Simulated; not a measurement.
# AlN: S on a N site

Aim: put S on a N site into a supercell of AlN, relax it, and see where its spin, its levels and any extra charge sit.

Method: DFT PBE, scalar-relativistic, plane waves, PAW.

### Step 1. Starting point

It takes space group F-43m (No. 216, cubic). Conventional cell: a = 4.368 Å, b = 4.368 Å, c = 4.368 Å, α = 90.00°, β = 90.00°, γ = 90.00°. Around Al (site symmetry -43m) lie 4 N at 1.89 Å. N (site symmetry -43m) has 4 Al at 1.89 Å as nearest neighbours.

Structure file:

```
Al N
1.0
     0.00000    6.55198    6.55198
     6.55198    0.00000    6.55198
     6.55198    6.55198    0.00000
Al N
27 27
Direct
  0.00000 0.00000 0.00000
  0.00000 0.00000 0.33333
  0.00000 0.00000 0.66667
  0.00000 0.33333 0.00000
  0.00000 0.33333 0.33333
  0.00000 0.33333 0.66667
  0.00000 0.66667 0.00000
  0.00000 0.66667 0.33333
  0.00000 0.66667 0.66667
  0.33333 0.00000 0.00000
  0.33333 0.00000 0.33333
  0.33333 0.00000 0.66667
  0.33333 0.33333 0.00000
  0.33333 0.33333 0.33333
  0.33333 0.33333 0.66667
  0.33333 0.66667 0.00000
  0.33333 0.66667 0.33333
  0.33333 0.66667 0.66667
  0.66667 0.00000 0.00000
  0.66667 0.00000 0.33333
  0.66667 0.00000 0.66667
  0.66667 0.33333 0.00000
  0.66667 0.33333 0.33333
  0.66667 0.33333 0.66667
  0.66667 0.66667 0.00000
  0.66667 0.66667 0.33333
  0.66667 0.66667 0.66667
  0.25000 0.25000 0.25000
  0.25000 0.25000 0.58333
  0.25000 0.25000 0.91667
  0.25000 0.58333 0.25000
  0.25000 0.58333 0.58333
  0.25000 0.58333 0.91667
  0.25000 0.91667 0.25000
  0.25000 0.91667 0.58333
  0.25000 0.91667 0.91667
  0.58333 0.25000 0.25000
  0.58333 0.25000 0.58333
  0.58333 0.25000 0.91667
  0.58333 0.58333 0.25000
  0.58333 0.58333 0.58333
  0.58333 0.58333 0.91667
  0.58333 0.91667 0.25000
  0.58333 0.91667 0.58333
  0.58333 0.91667 0.91667
  0.91667 0.25000 0.25000
  0.91667 0.25000 0.58333
  0.91667 0.25000 0.91667
  0.91667 0.58333 0.25000
  0.91667 0.58333 0.58333
  0.91667 0.58333 0.91667
  0.91667 0.91667 0.25000
  0.91667 0.91667 0.58333
  0.91667 0.91667 0.91667
```

The runs take a perfect supercell of 54 atoms; the defect goes to fractional position (0.250, 0.250, 0.250).

### Step 2. The perfect supercell

File input.yaml:

```yaml
crystal:
  lattice:
    - [0.0, 6.551981, 6.551981]
    - [6.551981, 0.0, 6.551981]
    - [6.551981, 6.551981, 0.0]
  atoms:
    - { symbol: Al, position: [0.0, 0.0, 0.0] }
    - { symbol: Al, position: [0.0, 0.0, 0.333333] }
    - { symbol: Al, position: [0.0, 0.0, 0.666667] }
    - { symbol: Al, position: [0.0, 0.333333, 0.0] }
    - { symbol: Al, position: [0.0, 0.333333, 0.333333] }
    - { symbol: Al, position: [0.0, 0.333333, 0.666667] }
    - { symbol: Al, position: [0.0, 0.666667, 0.0] }
    - { symbol: Al, position: [0.0, 0.666667, 0.333333] }
    - { symbol: Al, position: [0.0, 0.666667, 0.666667] }
    - { symbol: Al, position: [0.333333, 0.0, 0.0] }
    - { symbol: Al, position: [0.333333, 0.0, 0.333333] }
    - { symbol: Al, position: [0.333333, 0.0, 0.666667] }
    - { symbol: Al, position: [0.333333, 0.333333, 0.0] }
    - { symbol: Al, position: [0.333333, 0.333333, 0.333333] }
    - { symbol: Al, position: [0.333333, 0.333333, 0.666667] }
    - { symbol: Al, position: [0.333333, 0.666667, 0.0] }
    - { symbol: Al, position: [0.333333, 0.666667, 0.333333] }
    - { symbol: Al, position: [0.333333, 0.666667, 0.666667] }
    - { symbol: Al, position: [0.666667, 0.0, 0.0] }
    - { symbol: Al, position: [0.666667, 0.0, 0.333333] }
    - { symbol: Al, position: [0.666667, 0.0, 0.666667] }
    - { symbol: Al, position: [0.666667, 0.333333, 0.0] }
    - { symbol: Al, position: [0.666667, 0.333333, 0.333333] }
    - { symbol: Al, position: [0.666667, 0.333333, 0.666667] }
    - { symbol: Al, position: [0.666667, 0.666667, 0.0] }
    - { symbol: Al, position: [0.666667, 0.666667, 0.333333] }
    - { symbol: Al, position: [0.666667, 0.666667, 0.666667] }
    - { symbol: "N", position: [0.25, 0.25, 0.25] }
    - { symbol: "N", position: [0.25, 0.25, 0.583333] }
    - { symbol: "N", position: [0.25, 0.25, 0.916667] }
    - { symbol: "N", position: [0.25, 0.583333, 0.25] }
    - { symbol: "N", position: [0.25, 0.583333, 0.583333] }
    - { symbol: "N", position: [0.25, 0.583333, 0.916667] }
    - { symbol: "N", position: [0.25, 0.916667, 0.25] }
    - { symbol: "N", position: [0.25, 0.916667, 0.583333] }
    - { symbol: "N", position: [0.25, 0.916667, 0.916667] }
    - { symbol: "N", position: [0.583333, 0.25, 0.25] }
    - { symbol: "N", position: [0.583333, 0.25, 0.583333] }
    - { symbol: "N", position: [0.583333, 0.25, 0.916667] }
    - { symbol: "N", position: [0.583333, 0.583333, 0.25] }
    - { symbol: "N", position: [0.583333, 0.583333, 0.583333] }
    - { symbol: "N", position: [0.583333, 0.583333, 0.916667] }
    - { symbol: "N", position: [0.583333, 0.916667, 0.25] }
    - { symbol: "N", position: [0.583333, 0.916667, 0.583333] }
    - { symbol: "N", position: [0.583333, 0.916667, 0.916667] }
    - { symbol: "N", position: [0.916667, 0.25, 0.25] }
    - { symbol: "N", position: [0.916667, 0.25, 0.583333] }
    - { symbol: "N", position: [0.916667, 0.25, 0.916667] }
    - { symbol: "N", position: [0.916667, 0.583333, 0.25] }
    - { symbol: "N", position: [0.916667, 0.583333, 0.583333] }
    - { symbol: "N", position: [0.916667, 0.583333, 0.916667] }
    - { symbol: "N", position: [0.916667, 0.916667, 0.25] }
    - { symbol: "N", position: [0.916667, 0.916667, 0.583333] }
    - { symbol: "N", position: [0.916667, 0.916667, 0.916667] }
basis:
  ecutwfc: 420
  fft_grid_basis: typed
kpoints:
  mp_grid: { grid: [2, 2, 2] }
hamiltonian:
  xc: pbe
  pseudopotentials: { kind: paw }
scf:
  occupations: { method: gaussian, width: 0.05 }
output:
  forces: true
  stress: false
  eigenvalues: true
  bader: false
  write_density: true
  volumetric_format: npy
```

Command:

```
$ dft run input.yaml --threads 4 --pin off --max-ram 10240MiB --backend cpu --events-out ev --progress --plain --runs-dir out
```

The program printed, cut to the lines that bear on the results:

```text
Warning: the atoms were moved onto the symmetric positions of the space group found under crystal.symmetry.tolerance 1.0e-5 (fractional; no operation is sought that the atoms, as they stand in a round, miss by more than twice it, and no atom is moved by as much as it), and the run uses [...]
Warning: RAYON_NUM_THREADS=4 ignored (pool sized by the plan → 4); use --threads N
[...]
Pseudopotentials: kind: paw
Pseudopotential: Al, paw, valence charge 3, recommended cutoff 420 eV (normal), Al.paw
Pseudopotential: N, paw, valence charge 5, recommended cutoff 420 eV (normal), N.paw
Functional definition: PBE
[...]
Crystal: 54 atoms, lattice volume = 562.533 Å³
Basis set: ecut = 420 eV, 10969 PW (Γ), exchange–correlation on 128×128×128 points (8 copies of the dense FFT grid, shifted against one another)
[...]
k-points: 3 of 8
[...]
SCF iter   1: F=—  HF=-24953.442006 eV  |F-HF|=—  |Δ(HF+E_count)|=         —  Δρ=7.39e-4  dr2=9.72e-4  ethr=1.77e-3  ⟨swp⟩=5.0  Hψ=1990  notcnv=0  defer=85
[...]
SCF iter   6: F=-24953.444190 eV  HF=-24953.444190 eV  |F-HF|=8.96e-9  |Δ(HF+E_count)|=   5.90e-8  Δρ=2.33e-6  dr2=1.89e-8  ethr=4.63e-11  ⟨swp⟩=7.7  Hψ=1372  notcnv=0
[...]
SCF converged after 6 iterations
Free energy (F): -24953.444190 eV
[...]
E sigma→0 (E₀):  -24953.444190 eV
Fermi energy:    8.634988 eV
[...]
--- Forces (eV/Å), atoms counted from 1 ---
  atom   1  Al    -0.00000000     0.00000000    -0.00000000
  atom   2  Al    -0.00000000     0.00000000    -0.00000000
  atom   3  Al    -0.00000000     0.00000000    -0.00000000
  atom   4  Al    -0.00000000     0.00000000    -0.00000000
  atom   5  Al    -0.00000000     0.00000000    -0.00000000
  atom   6  Al    -0.00000000     0.00000000    -0.00000000
  atom   7  Al    -0.00000000     0.00000000    -0.00000000
  atom   8  Al    -0.00000000     0.00000000     0.00000000
[...]
--- Band table (eV) ---
[...]
```

It took 1.1 s on 4 threads of AMD EPYC 9R45 (Zen 5), shared host; peak memory 1.6 GiB.

### Step 3. Relaxing the defect cell


File input.yaml:

```yaml
crystal:
  lattice:
    - [0.0, 6.551981, 6.551981]
    - [6.551981, 0.0, 6.551981]
    - [6.551981, 6.551981, 0.0]
  atoms:
    - { symbol: Al, position: [0.0, 0.0, 0.0] }
    - { symbol: Al, position: [0.0, 0.0, 0.333333] }
    - { symbol: Al, position: [0.0, 0.0, 0.666667] }
    - { symbol: Al, position: [0.0, 0.333333, 0.0] }
    - { symbol: Al, position: [0.0015738936, 0.3273816873, 0.3334188129], spin: 0.5 }
    - { symbol: Al, position: [0.0, 0.333333, 0.666667] }
    - { symbol: Al, position: [0.0, 0.666667, 0.0] }
    - { symbol: Al, position: [0.0, 0.666667, 0.333333] }
    - { symbol: Al, position: [0.0, 0.666667, 0.666667] }
    - { symbol: Al, position: [0.333333, 0.0, 0.0] }
    - { symbol: Al, position: [0.3376161328, 0.0026177838, 0.3280021453], spin: 0.5 }
    - { symbol: Al, position: [0.333333, 0.0, 0.666667] }
    - { symbol: Al, position: [0.3436872763, 0.3350078979, -0.0056878891], spin: 0.5 }
    - { symbol: Al, position: [0.338549762, 0.3336209172, 0.3334601369], spin: 0.5 }
    - { symbol: Al, position: [0.333333, 0.333333, 0.666667] }
    - { symbol: Al, position: [0.333333, 0.666667, 0.0] }
    - { symbol: Al, position: [0.333333, 0.666667, 0.333333] }
    - { symbol: Al, position: [0.333333, 0.666667, 0.666667] }
    - { symbol: Al, position: [0.666667, 0.0, 0.0] }
    - { symbol: Al, position: [0.666667, 0.0, 0.333333] }
    - { symbol: Al, position: [0.666667, 0.0, 0.666667] }
    - { symbol: Al, position: [0.666667, 0.333333, 0.0] }
    - { symbol: Al, position: [0.666667, 0.333333, 0.333333] }
    - { symbol: Al, position: [0.666667, 0.333333, 0.666667] }
    - { symbol: Al, position: [0.666667, 0.666667, 0.0] }
    - { symbol: Al, position: [0.666667, 0.666667, 0.333333] }
    - { symbol: Al, position: [0.666667, 0.666667, 0.666667] }
    - { symbol: S, position: [0.2489460471, 0.256464835, 0.2471509016], spin: 0.5 }
    - { symbol: "N", position: [0.2534726668, 0.2440518599, 0.5794385602] }
    - { symbol: "N", position: [0.2418907632, 0.2497704223, 0.9157268744] }
    - { symbol: "N", position: [0.2437106304, 0.5906864228, 0.254879932] }
    - { symbol: "N", position: [0.25, 0.583333, 0.583333] }
    - { symbol: "N", position: [0.243205231, 0.5793811306, 0.9236405809] }
    - { symbol: "N", position: [0.2576308431, 0.9029402987, 0.2531457758] }
    - { symbol: "N", position: [0.2462092557, 0.9177726558, 0.5852912979] }
    - { symbol: "N", position: [0.25, 0.916667, 0.916667] }
    - { symbol: "N", position: [0.5854835414, 0.23979202, 0.2538940944] }
    - { symbol: "N", position: [0.583333, 0.25, 0.583333] }
    - { symbol: "N", position: [0.5846277903, 0.2508977124, 0.9173737978] }
    - { symbol: "N", position: [0.583333, 0.583333, 0.25] }
    - { symbol: "N", position: [0.583333, 0.583333, 0.583333] }
    - { symbol: "N", position: [0.583333, 0.583333, 0.916667] }
    - { symbol: "N", position: [0.5843134347, 0.9213462507, 0.246099373] }
    - { symbol: "N", position: [0.583333, 0.916667, 0.583333] }
    - { symbol: "N", position: [0.583333, 0.916667, 0.916667] }
    - { symbol: "N", position: [0.9127042874, 0.2473450243, 0.2531957103] }
    - { symbol: "N", position: [0.9208511664, 0.2500416552, 0.5821188092] }
    - { symbol: "N", position: [0.916667, 0.25, 0.916667] }
    - { symbol: "N", position: [0.9146907137, 0.5821163756, 0.2474333757] }
    - { symbol: "N", position: [0.916667, 0.583333, 0.583333] }
    - { symbol: "N", position: [0.916667, 0.583333, 0.916667] }
    - { symbol: "N", position: [0.916667, 0.916667, 0.25] }
    - { symbol: "N", position: [0.916667, 0.916667, 0.583333] }
    - { symbol: "N", position: [0.916667, 0.916667, 0.916667] }
magnetization:
  spin_polarized: true
basis:
  ecutwfc: 420
  fft_grid_basis: typed
kpoints:
  mp_grid: { grid: [2, 2, 2] }
hamiltonian:
  xc: pbe
  pseudopotentials: { kind: paw }
scf:
  occupations: { method: gaussian, width: 0.05 }
output:
  forces: true
  stress: false
  eigenvalues: false
  bader: false
  write_density: false
  volumetric_format: npy
  populations: true
relax:
  adjacent_minimum: "off"
  max_steps: 25
  f_tol: 0.05
```

Command:

```
$ dft run input.yaml --threads 4 --pin off --max-ram 10240MiB --backend cpu --events-out ev --progress --plain --runs-dir out
```

The program printed:

```text
settings of this run that can trade accuracy for cost: output.eigenvalues: false. Do not mix this run's numbers with those of runs without the same settings; the input reference describes each key
Warning: RAYON_NUM_THREADS=4 ignored (pool sized by the plan → 4); use --threads N
Engine: dft, x86_64-unknown-linux-gnu
Pseudopotentials: kind: paw
Pseudopotential: Al, paw, valence charge 3, recommended cutoff 420 eV (normal), Al.paw
Pseudopotential: S, paw, valence charge 6, recommended cutoff 420 eV (normal), S.paw
Pseudopotential: N, paw, valence charge 5, recommended cutoff 420 eV (normal), N.paw
Functional definition: PBE
  parameter kappa = 0.804
  parameter beta = 0.06672455060314922
  exchange = pbe_x(kappa = kappa, mu = beta*pi^2/3)
  correlation = pbe_c(beta = beta)
Crystal: 54 atoms, lattice volume = 562.533 Å³
Basis set: ecut = 420 eV, 10969 PW (Γ), exchange–correlation on 128×128×128 points (8 copies of the dense FFT grid, shifted against one another)
Bands: 164, of which v1, the nominal top of the filled ones, is band 109 counted from 1 (108 counted from 0)
Symmetry: 1 space group operations
Space group: P1 (ITA 1), of the structure as read, at distance tolerance 8.3e-5 Å
Magnetic group: BNS 1.1 (UNI 1), of the structure as read, at distance tolerance 8.3e-5 Å
k-points: 8
Non-local potential: Al, projectors of the file, l = 0: 2, l = 1: 2, l = 2: 1
Non-local potential: S, projectors of the file, l = 0: 2, l = 1: 2, l = 2: 2
Non-local potential: N, projectors of the file, l = 0: 2, l = 1: 2, l = 2: 1
PAW form: soft (Blöchl's): semilocal exchange-correlation on the pseudo side does not see the compensation charge
PAW one-centre angular grid: Al, 110 points (default); XC on 64 Gauss nodes
PAW one-centre angular grid: S, 110 points (default); XC on 64 Gauss nodes
PAW one-centre angular grid: N, 110 points (default); XC on 64 Gauss nodes
Initial density: superposition of atomic densities (chi_scale 0.1, normalization cell, long waves kept (reshape's long-wave potential 0.22 eV rms))
Starting moments: Σ|m| = 2.5 μB on 5 of 54 sites
Initial wavefunctions: pseudopotential atomic-orbital guess
Functional: x = pbe(κ = 0.804, μ = 0.2195149727645171), c = pbe(β = 0.06672455060314922)
SCF iter   1: F=—  HF=-25499.309009 eV  |F-HF|=—  |Δ(HF+E_count)|=         —  Δρ=6.86e-2 (↑6.76e-2 ↓6.86e-2)  dr2=1.27e2  dr2_m=1.25e-1  M=0.446 μB ∫|m|=0.625 μB  β_m=0.30  ethr=3.10e-3  ⟨swp⟩=6.0  Hψ=11823  notcnv=0  defer=377
preconditioner: auto → Kerker (q_TF=auto, 2.328 Å⁻¹)  [metal: Δε(μ)=0.006 eV  Ē_g=14.251 eV  σ=0.050 eV  W_gap=0.06  n_scr=112 (ndim 8)  ℏωp=23.1 eV  f_vac=0.000  D(μ)=9.44/eV (n_scr^D=58)]
spin=Collinear: Kerker preconditioning applied to the charge; magnetization (m = ρ↑ − ρ↓) channel mixes plain (no charge-response kernel on spin).
SCF iter   2: F=—  HF=-25473.913917 eV  |F-HF|=—  |Δ(HF+E_count)|=    2.54e1  Δρ=3.81e-2 (↑3.73e-2 ↓3.81e-2)  dr2=4.05e1  dr2_m=7.09e-2  M=0.250 μB ∫|m|=0.465 μB  β_m=0.30  ethr=3.10e-3  ⟨swp⟩=2.2  Hψ=4875  notcnv=0  defer=766
SCF iter   3: F=—  HF=-25463.040554 eV  |F-HF|=—  |Δ(HF+E_count)|=    1.09e1  Δρ=1.84e-2 (↑1.78e-2 ↓1.84e-2)  dr2=3.95e0  dr2_m=3.58e-2  M=0.250 μB ∫|m|=0.428 μB  β_m=0.30  ethr=3.10e-3  ⟨swp⟩=2.6  Hψ=4798  notcnv=0  defer=797
SCF iter   4: F=—  HF=-25462.469451 eV  |F-HF|=—  |Δ(HF+E_count)|=   5.71e-1  Δρ=3.53e-3 (↑3.31e-3 ↓3.53e-3)  dr2=1.43e-1  dr2_m=1.81e-2  M=0.250 μB ∫|m|=0.379 μB  β_m=0.30  ethr=1.82e-3  ⟨swp⟩=2.0  Hψ=3538  notcnv=0  defer=802
SCF iter   5: F=—  HF=-25462.523838 eV  |F-HF|=—  |Δ(HF+E_count)|=   5.44e-2  Δρ=2.28e-3 (↑2.28e-3 ↓2.22e-3)  dr2=4.75e-2  dr2_m=9.52e-3  M=0.250 μB ∫|m|=0.349 μB  β_m=0.30  ethr=6.61e-5  ⟨swp⟩=1.5  Hψ=2603  notcnv=0  defer=802
SCF iter   6: F=—  HF=-25462.547563 eV  |F-HF|=—  |Δ(HF+E_count)|=   2.37e-2  Δρ=1.18e-3 (↑9.52e-4 ↓1.18e-3)  dr2=7.08e-3  dr2_m=4.99e-3  M=0.250 μB ∫|m|=0.326 μB  β_m=0.30  ethr=2.19e-5  ⟨swp⟩=2.0  Hψ=3844  notcnv=0  defer=802
[... 127 lines left out ...]
    - { symbol: Al, position: [0.667023689470835, 0.6665117938799494, 0.6669155387806286] }
    - { symbol: S, position: [0.2501866107627628, 0.2497383612725499, 0.2498971506444491] }
    - { symbol: N, position: [0.2494516101026379, 0.24892205684831886, 0.5877830209074555] }
    - { symbol: N, position: [0.2494255974145349, 0.24890807234455575, 0.9136269232669085] }
    - { symbol: N, position: [0.24938273353702897, 0.5875089126404412, 0.2492453999155071] }
    - { symbol: N, position: [0.24982020882414685, 0.5831017771766331, 0.5834240592621345] }
    - { symbol: N, position: [0.24937680752378044, 0.5875129444550918, 0.913613197528143] }
    - { symbol: N, position: [0.24944271432345744, 0.9133399888488165, 0.24925665031757505] }
    - { symbol: N, position: [0.24942387027022567, 0.9133632418675772, 0.5877851693284697] }
    - { symbol: N, position: [0.25003535111292596, 0.9163676279616643, 0.9166979312337921] }
    - { symbol: N, position: [0.5880290803646477, 0.24886739065720043, 0.2492311883978559] }
    - { symbol: N, position: [0.5836297809688213, 0.2493280487849287, 0.5834157574174905] }
    - { symbol: N, position: [0.5880512759537366, 0.2488812692225979, 0.9136121984191757] }
    - { symbol: N, position: [0.583556119290056, 0.5830545333280315, 0.2497109762791545] }
    - { symbol: N, position: [0.5835538292587291, 0.5830917859208743, 0.5834474332082856] }
    - { symbol: N, position: [0.5832813926995628, 0.5827849251729804, 0.9168709237409249] }
    - { symbol: N, position: [0.5879841368910115, 0.9133023912570171, 0.24925012995135876] }
    - { symbol: N, position: [0.5833328192203082, 0.9164734941861568, 0.5831385317769152] }
    - { symbol: N, position: [0.5833209397436547, 0.9164917230548768, 0.9168390132149387] }
    - { symbol: N, position: [0.9138532053233126, 0.24887007617945645, 0.24921543525305623] }
    - { symbol: N, position: [0.913866292399371, 0.24890726469564678, 0.5877754354807645] }
    - { symbol: N, position: [0.9169085453733826, 0.24947876322916251, 0.9166838721724127] }
    - { symbol: N, position: [0.9137948856959849, 0.5874721773028481, 0.249233557544834] }
    - { symbol: N, position: [0.9169741151231052, 0.5827884041162219, 0.5831503218144998] }
    - { symbol: N, position: [0.9169555456391474, 0.582798770232773, 0.9168593207864346] }
    - { symbol: N, position: [0.9168982111716892, 0.9163404164990299, 0.24982546665228988] }
    - { symbol: N, position: [0.9170130018119377, 0.9164924581247379, 0.583129928606519] }
    - { symbol: N, position: [0.916877974555263, 0.9163742579746302, 0.916689002471521] }
--- Löwdin populations: 54 sites ---
  site symbol       q [e]    m [muB]
     0     Al      1.9279     0.0000
     1     Al      1.9238     0.0000
     2     Al      1.9238     0.0000
     3     Al      1.9238     0.0000
     4     Al      2.0261     0.0000
     5     Al      1.9238     0.0000
     6     Al      1.9238    -0.0000
     7     Al      1.9238    -0.0000
     8     Al      1.9352     0.0000
     9     Al      1.9238     0.0000
    10     Al      2.0260     0.0000
    11     Al      1.9238     0.0000
    12     Al      2.0261    -0.0000
    13     Al      2.0260    -0.0000
    14     Al      1.9498    -0.0000
    15     Al      1.9238    -0.0000
    16     Al      1.9497    -0.0000
    17     Al      1.9498    -0.0000
    18     Al      1.9238    -0.0000
    19     Al      1.9238    -0.0000
    20     Al      1.9351     0.0000
    21     Al      1.9238    -0.0000
    22     Al      1.9498    -0.0000
    23     Al      1.9498    -0.0000
    24     Al      1.9351     0.0000
    25     Al      1.9497     0.0000
    26     Al      1.9351     0.0000
    27      S      6.1852     0.0000
    28      N      6.0237     0.0000
    29      N      6.0237     0.0000
    30      N      6.0238     0.0000
    31      N      6.0081     0.0000
    32      N      6.0237     0.0000
    33      N      6.0237    -0.0000
    34      N      6.0238    -0.0000
    35      N      6.0205    -0.0000
    36      N      6.0237     0.0000
    37      N      6.0081     0.0000
    38      N      6.0237     0.0000
    39      N      6.0081     0.0000
    40      N      6.0081     0.0000
    41      N      6.0156    -0.0000
    42      N      6.0237     0.0000
    43      N      6.0155    -0.0000
    44      N      6.0155    -0.0000
    45      N      6.0237    -0.0000
    46      N      6.0238    -0.0000
    47      N      6.0206    -0.0000
    48      N      6.0237     0.0000
    49      N      6.0155    -0.0000
    50      N      6.0155    -0.0000
    51      N      6.0206    -0.0000
    52      N      6.0155    -0.0000
    53      N      6.0206    -0.0000
  spilling = 0.008137 (of n_electrons = 217.000000)
settings of this run that can trade accuracy for cost: output.eigenvalues: false. Do not mix this run's numbers with those of runs without the same settings; the input reference describes each key
```

It took 34 s on 4 threads of AMD EPYC 9R45 (Zen 5), shared host; peak memory 2.8 GiB.

| step | energy from step 1 (eV) | largest force component (eV/Å) |
| --- | --- | --- |
| 1 | 0.000 | 6.302 |
| 2 | -4.391 | 2.200 |
| 3 | -5.172 | 0.426 |
| 4 | -5.203 | 0.046 |
| 5 | -5.203 | 0.046 |

[end of part 1 of 3]
